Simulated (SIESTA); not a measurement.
# Te3As2 (Kalgoorlieite) under changes of volume

One of the cells (28.453 Å³/atom); the others are scaled copies at fixed shape and fractional positions:

```
CELL_PARAMETERS angstrom
7.17865 -2.00995 0.00000
7.17865 2.00995 0.00000
-0.88117 0.00000 9.85970
ATOMIC_POSITIONS crystal
Te 0.62560 0.62560 0.96450
Te 0.37440 0.37440 0.03550
Te 0.22230 0.22230 0.66100
Te 0.77770 0.77770 0.33900
Te 0.97110 0.97110 0.71320
Te 0.02890 0.02890 0.28680
As 0.38670 0.38670 0.55940
As 0.61330 0.61330 0.44060
As 0.79740 0.79740 0.85920
As 0.20260 0.20260 0.14080
```

| Property | Result |
| --- | --- |
| Program | SIESTA 5.4.2 |
| Functional | PBEsol |
| Potentials or basis | PseudoDojo 0.4 standard (PBEsol files) |
| Basis | DZP (energy shift 0.003 Ry; two zetas on semicore shells) |
| Grid cutoff | 500 Ry |
| Energy shift | 0.003 Ry |
| k mesh | 5 × 5 × 2 |
| Occupations | fermi-dirac, width 0.05 eV |
| Spin | no spin polarisation |

```csv
volume (Å³/atom),energy over the lowest point (meV/atom),pressure (GPa),gap on the mesh (eV),largest force (eV/Å)
26.745,?,?,?,?
27.314,22.24,4.2,0.37,0.995
27.884,9.96,2.8,0.38,0.829
28.453,3.02,1.4,0.39,0.671
29.022,0.00,0.3,0.39,0.530
29.591,0.91,-0.8,0.40,0.401
30.160,5.45,-1.7,0.40,0.292
```

Problem. What does the run at 26.745 Å³/atom give?

Solution. Energy over the lowest point 39.75 meV/atom; pressure 5.7 GPa; gap on the mesh 0.36 eV; largest force 1.177 eV/Å.

Worked out: A Birch-Murnaghan fit of order 3 (a polynomial in V^(-2/3)) to the other rows has its minimum at 29.15 Å³/atom with B0 = V·E''(V) = 54 GPa and B' = 4.9 at fixed shape and positions, which overstates the stiffness. It gives 39.76 meV/atom at 26.745 Å³/atom, against the run's 39.75, and -dE/dV = 5.8 GPa, against 5.7. A straight line through the other rows of the gap, of slope 0.304 eV per unit of ln V, extrapolates to 0.37 eV, against the run's 0.36.

Energies are extrapolated to zero smearing.

Caveats: spin-orbit coupling is left out, which moves the levels of the heavy elements; an odd mesh through Γ misses points on the zone boundary, where band edges often lie; the basis of atomic orbitals isn't converged, which shifts pressures, moduli and gaps; forces of over 1 eV/Å show positions far from the minimum, so gaps and moduli don't describe the material at rest (some runs).

Time and hardware: 7 timed runs behind this (PBEsol single point; inputs of 10 atoms) took 3.3 to 3.8 min of wall time each (median 3.5 min), on one thread of Arm Neoverse V2. Launch command of the longest: `siesta Te3As2.fdf > Te3As2.out 2>&1`. The hosts were shared, so the times are rough.
